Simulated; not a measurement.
# Sn: the effect of functional

Crystal: Sn.

```
CELL_PARAMETERS angstrom
-1.90720 1.90720 1.90720
1.90720 -1.90720 1.90720
1.90720 1.90720 -1.90720
ATOMIC_POSITIONS crystal
Sn 0.00000 0.00000 0.00000
```

This isn't the form of Sn at room conditions, which is tetragonal (white tin).

The cell isn't the ideal one: volume scaled by 1.02.

Alike in all runs:

- Program: an electronic-structure code
- Task: single point
- Potentials or basis: all-electron LAPW, scalar-relativistic
- Cutoff: 168 eV (chosen from the basis error)
- Basis error allowed: 0.001 eV/atom
- k mesh: 10 × 10 × 10
- Occupations: fermi-dirac, width 0.05 eV
- Spin: no spin polarisation

```tsv
functional	pressure (GPa)
LDA	-4.1
PBEsol	-3.0
r2SCAN	?
```

Problem. What does the run with functional r2SCAN give?

Solution. Pressure -1.6 GPa.

Cost: 3 timed runs behind this took 2 to 3.3 s of wall time each, on one thread of AMD EPYC 7R13 (Zen 3) or Intel Xeon Platinum 8559C (Emerald Rapids). The hosts were shared, so the times are rough. The program was a development build.
